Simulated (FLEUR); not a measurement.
# Sn2Ir (Fm-3m) in FLEUR: a series of runs, part 2 of 2

FLEUR MaX-R8.1 (later development tree). The steps go on from the part before.

## 4. Band structure, r2SCAN

Changes to inp.xml since step 3:

```diff
@@ -7,5 +7,8 @@
       <cutoffs Kmax="4.47" Gmax="13.9" GmaxXC="13.9" numbands="0"/>
-      <scfLoop itmax="60" minDistance="0.00001" maxIterBroyd="15" imix="Anderson" alpha="0.05" precondParam="0.0" spinf="2.0" sdNocoIR="T"/>
-      <coreElectrons ctail="T" frcor="F" kcrel="0" coretail_lmax="0"/>
-      <xcFunctional name="PBEs" relativisticCorrections="F"/>
+      <scfLoop itmax="80" minDistance="0.0001" maxIterBroyd="30" imix="Anderson" alpha="0.05" precondParam="0.0" spinf="2.0" sdNocoIR="T"/>
+      <coreElectrons ctail="F" frcor="F" kcrel="0" coretail_lmax="0"/>
+      <xcFunctional name="LibXC" relativisticCorrections="F">
+         <LibXCName exchange="mgga_x_r2scan" correlation="mgga_c_r2scan"/>
+         <AuxGGA exchange="117" correlation="130"/>
+      </xcFunctional>
       <magnetism jspins="1"/>
```

File crystal.txt:

```
Sn2Ir
&input cartesian=F /
0.0000000000  3.1690000000  3.1690000000
3.1690000000  0.0000000000  3.1690000000
3.1690000000  3.1690000000  0.0000000000
1.8897261246
1.0 1.0 1.0

3
77 0.0000000000  0.0000000000  0.0000000000
50 0.7500000000  0.7500000000  0.7500000000
50 0.2500000000  0.2500000000  0.2500000000

&kpt div1=7 div2=7 div3=7 gamma=T /
```

Changes to inp.xml (bands) since step 3:

```diff
@@ -7,5 +7,8 @@
       <cutoffs Kmax="4.47" Gmax="13.9" GmaxXC="13.9" numbands="0"/>
-      <scfLoop itmax="60" minDistance="0.00001" maxIterBroyd="15" imix="Anderson" alpha="0.05" precondParam="0.0" spinf="2.0" sdNocoIR="T"/>
-      <coreElectrons ctail="T" frcor="F" kcrel="0" coretail_lmax="0"/>
-      <xcFunctional name="PBEs" relativisticCorrections="F"/>
+      <scfLoop itmax="80" minDistance="0.0001" maxIterBroyd="30" imix="Anderson" alpha="0.05" precondParam="0.0" spinf="2.0" sdNocoIR="T"/>
+      <coreElectrons ctail="F" frcor="F" kcrel="0" coretail_lmax="0"/>
+      <xcFunctional name="LibXC" relativisticCorrections="F">
+         <LibXCName exchange="mgga_x_r2scan" correlation="mgga_c_r2scan"/>
+         <AuxGGA exchange="117" correlation="130"/>
+      </xcFunctional>
       <magnetism jspins="1"/>
```

Potentials or basis: all-electron, FLAPW.

Command:

```sh
> inpgen -f crystal.txt -profile fastHighL
> # inp.xml edited to the form shown
> fleur_MPI
> fleur_MPI   # second run, on inp.xml (bands)
```

The log of the run:

```text
Welcome to FLEUR        (www.flapw.de)
      MaX-Release 8.1          (www.max-centre.eu)
 func_ids         498         497         498         497
 MetaGGA potential functional detected - V_tau will be computed
 Auxiliary Potential for radial basis: exchange=         117  correlation=         130
The functional 'Re-regularized SCAN exchange by Furness et al' is an exchange functional, it belongs to the 'MGGA' family and is defined in the reference(s):
[1] J. W. Furness, A. D. Kaplan, J. Ning, J. P. Perdew, and J. Sun.,  J. Phys. Chem. Lett. 11, 8208-8215 (2020)
[2] J. W. Furness, A. D. Kaplan, J. Ning, J. P. Perdew, and J. Sun.,  J. Phys. Chem. Lett. 11, 9248-9248 (2020)
The functional 'Re-regularized SCAN correlation by Furness et al' is a correlation functional, it belongs to the 'MGGA' family and is defined in the reference(s):
[1] J. W. Furness, A. D. Kaplan, J. Ning, J. P. Perdew, and J. Sun.,  J. Phys. Chem. Lett. 11, 8208-8215 (2020)
[2] J. W. Furness, A. D. Kaplan, J. Ning, J. P. Perdew, and J. Sun.,  J. Phys. Chem. Lett. 11, 9248-9248 (2020)
 Using same functional for VXC and EXC

 ========== k-point set info ==========
 Selected k-point list: default-1
 k-point list type: mesh
 7 x 7 x 7
 Number of k points: 20

 ------------Calculation Setup---------------------------
 Number of MPI-tasks      :            1
 Number of PE/node        :            1
 Number of OMP-threads    :            1
 Most efficient MPI parallelization for:
           1           2           4           5          10          20
 Additional eigenvalue parallelization possible
 Number of basis functions:          805
 Approximate size of matrices (H+S) per k-point:         0.010 GB
 --------------------------------------------------------
The functional 'Hammer, Hansen, and Norskov' is an exchange functional, it belongs to the 'GGA' family and is defined in the reference(s):
[1] B. Hammer, L. B. Hansen, and J. K. Nørskov.,  Phys. Rev. B 59, 7413 (1999)
The functional 'Perdew, Burke & Ernzerhof' is a correlation functional, it belongs to the 'GGA' family and is defined in the reference(s):
[1] J. P. Perdew, K. Burke, and M. Ernzerhof.,  Phys. Rev. Lett. 77, 3865 (1996)
[2] J. P. Perdew, K. Burke, and M. Ernzerhof.,  Phys. Rev. Lett. 78, 1396 (1997)
 Using same functional for VXC and EXC
 Using auxiliary GGA potential for the first iteration of MetaGGA calculation.
 Reset of history
 Reset of history
 Iteration:     1   Distance:      39.73329196 me/bohr^3
The functional 'Hammer, Hansen, and Norskov' is an exchange functional, it belongs to the 'GGA' family and is defined in the reference(s):
[1] B. Hammer, L. B. Hansen, and J. K. Nørskov.,  Phys. Rev. B 59, 7413 (1999)
The functional 'Perdew, Burke & Ernzerhof' is a correlation functional, it belongs to the 'GGA' family and is defined in the reference(s):
[1] J. P. Perdew, K. Burke, and M. Ernzerhof.,  Phys. Rev. Lett. 77, 3865 (1996)
[2] J. P. Perdew, K. Burke, and M. Ernzerhof.,  Phys. Rev. Lett. 78, 1396 (1997)
 Using same functional for VXC and EXC
 Iteration:     2   Distance:      37.43923408 me/bohr^3
The functional 'Hammer, Hansen, and Norskov' is an exchange functional, it belongs to the 'GGA' family and is defined in the reference(s):
[1] B. Hammer, L. B. Hansen, and J. K. Nørskov.,  Phys. Rev. B 59, 7413 (1999)
The functional 'Perdew, Burke & Ernzerhof' is a correlation functional, it belongs to the 'GGA' family and is defined in the reference(s):
[1] J. P. Perdew, K. Burke, and M. Ernzerhof.,  Phys. Rev. Lett. 77, 3865 (1996)
[2] J. P. Perdew, K. Burke, and M. Ernzerhof.,  Phys. Rev. Lett. 78, 1396 (1997)
 Using same functional for VXC and EXC
 Iteration:     3   Distance:      35.35781653 me/bohr^3
The functional 'Hammer, Hansen, and Norskov' is an exchange functional, it belongs to the 'GGA' family and is defined in the reference(s):
[1] B. Hammer, L. B. Hansen, and J. K. Nørskov.,  Phys. Rev. B 59, 7413 (1999)
The functional 'Perdew, Burke & Ernzerhof' is a correlation functional, it belongs to the 'GGA' family and is defined in the reference(s):
[1] J. P. Perdew, K. Burke, and M. Ernzerhof.,  Phys. Rev. Lett. 77, 3865 (1996)
[2] J. P. Perdew, K. Burke, and M. Ernzerhof.,  Phys. Rev. Lett. 78, 1396 (1997)
 Using same functional for VXC and EXC
 Iteration:     4   Distance:      18.39502818 me/bohr^3
The functional 'Hammer, Hansen, and Norskov' is an exchange functional, it belongs to the 'GGA' family and is defined in the reference(s):
[1] B. Hammer, L. B. Hansen, and J. K. Nørskov.,  Phys. Rev. B 59, 7413 (1999)
The functional 'Perdew, Burke & Ernzerhof' is a correlation functional, it belongs to the 'GGA' family and is defined in the reference(s):
[1] J. P. Perdew, K. Burke, and M. Ernzerhof.,  Phys. Rev. Lett. 77, 3865 (1996)
[2] J. P. Perdew, K. Burke, and M. Ernzerhof.,  Phys. Rev. Lett. 78, 1396 (1997)
 Using same functional for VXC and EXC
 Iteration:     5   Distance:       8.03520656 me/bohr^3
The functional 'Hammer, Hansen, and Norskov' is an exchange functional, it belongs to the 'GGA' family and is defined in the reference(s):
[... 53 lines left out ...]
 Using same functional for VXC and EXC
 Iteration:    13   Distance:       0.00492806 me/bohr^3
The functional 'Hammer, Hansen, and Norskov' is an exchange functional, it belongs to the 'GGA' family and is defined in the reference(s):
[1] B. Hammer, L. B. Hansen, and J. K. Nørskov.,  Phys. Rev. B 59, 7413 (1999)
The functional 'Perdew, Burke & Ernzerhof' is a correlation functional, it belongs to the 'GGA' family and is defined in the reference(s):
[1] J. P. Perdew, K. Burke, and M. Ernzerhof.,  Phys. Rev. Lett. 77, 3865 (1996)
[2] J. P. Perdew, K. Burke, and M. Ernzerhof.,  Phys. Rev. Lett. 78, 1396 (1997)
 Using same functional for VXC and EXC
 Iteration:    14   Distance:       0.00199322 me/bohr^3
The functional 'Hammer, Hansen, and Norskov' is an exchange functional, it belongs to the 'GGA' family and is defined in the reference(s):
[1] B. Hammer, L. B. Hansen, and J. K. Nørskov.,  Phys. Rev. B 59, 7413 (1999)
The functional 'Perdew, Burke & Ernzerhof' is a correlation functional, it belongs to the 'GGA' family and is defined in the reference(s):
[1] J. P. Perdew, K. Burke, and M. Ernzerhof.,  Phys. Rev. Lett. 77, 3865 (1996)
[2] J. P. Perdew, K. Burke, and M. Ernzerhof.,  Phys. Rev. Lett. 78, 1396 (1997)
 Using same functional for VXC and EXC
 Iteration:    15   Distance:       0.00073136 me/bohr^3
The functional 'Hammer, Hansen, and Norskov' is an exchange functional, it belongs to the 'GGA' family and is defined in the reference(s):
[1] B. Hammer, L. B. Hansen, and J. K. Nørskov.,  Phys. Rev. B 59, 7413 (1999)
The functional 'Perdew, Burke & Ernzerhof' is a correlation functional, it belongs to the 'GGA' family and is defined in the reference(s):
[1] J. P. Perdew, K. Burke, and M. Ernzerhof.,  Phys. Rev. Lett. 77, 3865 (1996)
[2] J. P. Perdew, K. Burke, and M. Ernzerhof.,  Phys. Rev. Lett. 78, 1396 (1997)
 Using same functional for VXC and EXC
 Iteration:    16   Distance:       0.00008997 me/bohr^3

 ********************************************************************
 Run finished successfully
 Stop message:
   all done
 ********************************************************************
```

Run time: 1.8 min. Hardware: 1 thread of Arm Neoverse V2, shared host; peak memory 0.1 GiB.

Results:

| Property | Result |
| --- | --- |
| Free energy | -822189.7094 eV |
| Band gap along the path | none (metal or under the smearing width) |
| Valence electrons inside the program's atomic spheres | Ir 29.86; Sn 19.07 (radii Ir 2.56, Sn 2.19 bohr) |

Levels at the corners of the path, in eV from the Fermi level:
```csv
point,band 36,band 37,band 38,band 39,band 40,band 41
Γ,-1.92,3.79,3.79,3.79,4.19,4.19
X,-2.59,-2.33,-2.12,1.53,3.61,8.77
W,-2.57,-2.17,-0.89,3.69,3.69,5.84
K,-2.27,-1.63,-1.28,2.13,5.00,6.11
Γ,-1.92,3.79,3.79,3.79,4.19,4.19
L,-2.20,-0.07,-0.07,1.62,2.94,4.46
U,-2.27,-1.63,-1.28,2.13,5.00,6.11
W,-2.57,-2.17,-0.89,3.69,3.69,5.84
L,-2.20,-0.07,-0.07,1.62,2.94,4.46
K,-2.27,-1.63,-1.28,2.13,5.00,6.11
U,-2.27,-1.63,-1.28,2.13,5.00,6.11
X,-2.59,-2.33,-2.12,1.53,3.61,8.77
```

Core levels (eV from the Fermi level):
| atom | levels |
| --- | --- |
| 1 Ir | 1s1/2 -76018.2, 2s1/2 -13282.8, 2p1/2 -12721.0, 2p3/2 -11093.3, 3s1/2 -3101.6, 3p1/2 -2850.5, 3p3/2 -2494.0, 4s1/2 -656.6, 3d3/2 -2076.0, 3d5/2 -1999.0, 4p1/2 -550.7, 4p3/2 -466.4, 4d3/2 -293.1, 4d5/2 -277.5 |
| 2 Sn | 1s1/2 -28992.7, 2s1/2 -4371.7, 2p1/2 -4082.7, 2p3/2 -3852.0, 3s1/2 -840.0, 3p1/2 -722.7, 3p3/2 -680.6, 3d3/2 -473.5, 3d5/2 -464.8 |
| 3 Sn | 1s1/2 -28992.7, 2s1/2 -4371.7, 2p1/2 -4082.7, 2p3/2 -3852.0, 3s1/2 -840.0, 3p1/2 -722.7, 3p3/2 -680.6, 3d3/2 -473.5, 3d5/2 -464.8 |

Caveat: the meta-GGA is that of a development version, with a GGA for the radial functions and cores and without core tails; spin-orbit coupling is left out, which moves the levels of the heavy elements.

## 5. Band structure, SCAN

Changes to inp.xml since step 4:

```diff
@@ -10,3 +10,3 @@
       <xcFunctional name="LibXC" relativisticCorrections="F">
-         <LibXCName exchange="mgga_x_r2scan" correlation="mgga_c_r2scan"/>
+         <LibXCName exchange="mgga_x_scan" correlation="mgga_c_scan"/>
          <AuxGGA exchange="117" correlation="130"/>
```

crystal.txt is that of step 4.

Changes to inp.xml (bands) since step 4:

```diff
@@ -10,3 +10,3 @@
       <xcFunctional name="LibXC" relativisticCorrections="F">
-         <LibXCName exchange="mgga_x_r2scan" correlation="mgga_c_r2scan"/>
+         <LibXCName exchange="mgga_x_scan" correlation="mgga_c_scan"/>
          <AuxGGA exchange="117" correlation="130"/>
```

Command:

```sh
> inpgen -f crystal.txt -profile fastHighL
> # inp.xml edited to the form shown
> fleur_MPI
> fleur_MPI   # second run, on inp.xml (bands)
```

Wall time 2.2 min (1 thread of Arm Neoverse V2, shared host); peak memory 0.1 GiB.

It converged, with:

- Free energy: -822236.6862 eV
- Band gap along the path: none (metal or under the smearing width)
- Valence electrons inside the program's atomic spheres: Ir 29.86; Sn 19.07 (radii Ir 2.56, Sn 2.19 bohr)

Levels at the corners of the path, in eV from the Fermi level:
| point | band 36 | band 37 | band 38 | band 39 | band 40 | band 41 |
| --- | --- | --- | --- | --- | --- | --- |
| Γ | -1.89 | 3.74 | 3.74 | 3.74 | 4.35 | 4.35 |
| X | -2.49 | -2.40 | -2.11 | 1.68 | 3.75 | 8.89 |
| W | -2.47 | -2.18 | -0.87 | 3.80 | 3.80 | 5.76 |
| K | -2.18 | -1.62 | -1.27 | 2.28 | 5.06 | 6.19 |
| Γ | -1.89 | 3.74 | 3.74 | 3.74 | 4.35 | 4.35 |
| L | -2.15 | -0.10 | -0.10 | 1.75 | 2.94 | 4.62 |
| U | -2.18 | -1.62 | -1.27 | 2.28 | 5.06 | 6.19 |
| W | -2.47 | -2.18 | -0.87 | 3.80 | 3.80 | 5.76 |
| L | -2.15 | -0.10 | -0.10 | 1.75 | 2.94 | 4.62 |
| K | -2.18 | -1.62 | -1.27 | 2.28 | 5.06 | 6.19 |
| U | -2.18 | -1.62 | -1.27 | 2.28 | 5.06 | 6.19 |
| X | -2.49 | -2.40 | -2.11 | 1.68 | 3.75 | 8.89 |

Core levels (eV from the Fermi level):
```
atom                                                                                                                                                                                                           levels
1 Ir  1s1/2 -76018.1, 2s1/2 -13282.8, 2p1/2 -12721.0, 2p3/2 -11093.3, 3s1/2 -3101.6, 3p1/2 -2850.5, 3p3/2 -2494.0, 4s1/2 -656.6, 3d3/2 -2076.0, 3d5/2 -1998.9, 4p1/2 -550.7, 4p3/2 -466.4, 4d3/2 -293.1, 4d5/2 -277.5
2 Sn                                                                                1s1/2 -28992.4, 2s1/2 -4371.5, 2p1/2 -4082.4, 2p3/2 -3851.8, 3s1/2 -839.8, 3p1/2 -722.5, 3p3/2 -680.3, 3d3/2 -473.3, 3d5/2 -464.6
3 Sn                                                                                1s1/2 -28992.4, 2s1/2 -4371.5, 2p1/2 -4082.4, 2p3/2 -3851.8, 3s1/2 -839.8, 3p1/2 -722.5, 3p3/2 -680.3, 3d3/2 -473.3, 3d5/2 -464.6
```

Caveat: the meta-GGA is that of a development version, with a GGA for the radial functions and cores and without core tails; spin-orbit coupling is left out, which moves the levels of the heavy elements.

## 6. Band structure, TPSS

Changes to inp.xml since step 5:

```diff
@@ -10,3 +10,3 @@
       <xcFunctional name="LibXC" relativisticCorrections="F">
-         <LibXCName exchange="mgga_x_scan" correlation="mgga_c_scan"/>
+         <LibXCName exchange="mgga_x_tpss" correlation="mgga_c_tpss"/>
          <AuxGGA exchange="117" correlation="130"/>
```

crystal.txt is that of step 5.

Changes to inp.xml (bands) since step 5:

```diff
@@ -10,3 +10,3 @@
       <xcFunctional name="LibXC" relativisticCorrections="F">
-         <LibXCName exchange="mgga_x_scan" correlation="mgga_c_scan"/>
+         <LibXCName exchange="mgga_x_tpss" correlation="mgga_c_tpss"/>
          <AuxGGA exchange="117" correlation="130"/>
```

Potentials or basis: all-electron, FLAPW.

Command:

```sh
> inpgen -f crystal.txt -profile fastHighL
> # inp.xml edited to the form shown
> fleur_MPI
> fleur_MPI   # second run, on inp.xml (bands)
```

It took 2.1 min on 1 thread of Arm Neoverse V2, shared host; peak memory 0.1 GiB.

The run converged. Its results:

```
Free energy                                           : -822184.1565 eV
Band gap along the path                               : none (metal or under the smearing width)
Valence electrons inside the program's atomic spheres : Ir 29.82; Sn 19.07 (radii Ir 2.56, Sn 2.19 bohr)
```

Levels at the corners of the path, in eV from the Fermi level:
```csv
point,band 34,band 35,band 36,band 37,band 38,band 39,band 40,band 41,band 42,band 43
Γ,-2.24,-2.24,-2.09,3.68,3.68,3.68,3.95,3.95,3.95,4.52
X,-2.96,-2.50,-2.50,-2.24,-2.07,1.34,3.28,8.27,8.27,8.52
W,-2.51,-2.51,-2.48,-2.10,-0.87,3.43,3.43,5.51,5.81,7.29
K,-3.13,-2.72,-2.19,-1.58,-1.23,1.90,4.67,5.71,6.04,7.95
Γ,-2.24,-2.24,-2.09,3.68,3.68,3.68,3.95,3.95,3.95,4.52
L,-2.88,-2.14,-2.14,-0.04,-0.04,1.29,2.70,4.17,4.17,8.86
U,-3.13,-2.72,-2.19,-1.58,-1.23,1.90,4.67,5.71,6.04,7.95
W,-2.51,-2.51,-2.48,-2.10,-0.87,3.43,3.43,5.51,5.81,7.29
L,-2.88,-2.14,-2.14,-0.04,-0.04,1.29,2.70,4.17,4.17,8.86
K,-3.13,-2.72,-2.19,-1.58,-1.23,1.90,4.67,5.71,6.04,7.95
U,-3.13,-2.72,-2.19,-1.58,-1.23,1.90,4.67,5.71,6.04,7.95
X,-2.96,-2.50,-2.50,-2.24,-2.07,1.34,3.28,8.27,8.27,8.52
```

Core levels (eV from the Fermi level):
```tsv
atom	levels
1 Ir	1s1/2 -76018.9, 2s1/2 -13283.6, 2p1/2 -12721.8, 2p3/2 -11094.0, 3s1/2 -3102.4, 3p1/2 -2851.2, 3p3/2 -2494.8, 4s1/2 -657.2, 3d3/2 -2076.7, 3d5/2 -1999.7, 4p1/2 -551.4, 4p3/2 -467.1, 4d3/2 -293.8, 4d5/2 -278.1
2 Sn	1s1/2 -28993.0, 2s1/2 -4372.1, 2p1/2 -4083.0, 2p3/2 -3852.4, 3s1/2 -840.3, 3p1/2 -723.0, 3p3/2 -680.9, 3d3/2 -473.8, 3d5/2 -465.1
3 Sn	1s1/2 -28993.0, 2s1/2 -4372.1, 2p1/2 -4083.0, 2p3/2 -3852.4, 3s1/2 -840.3, 3p1/2 -723.0, 3p3/2 -680.9, 3d3/2 -473.8, 3d5/2 -465.1
```

Caveat: the meta-GGA is that of a development version, with a GGA for the radial functions and cores and without core tails; spin-orbit coupling is left out, which moves the levels of the heavy elements.
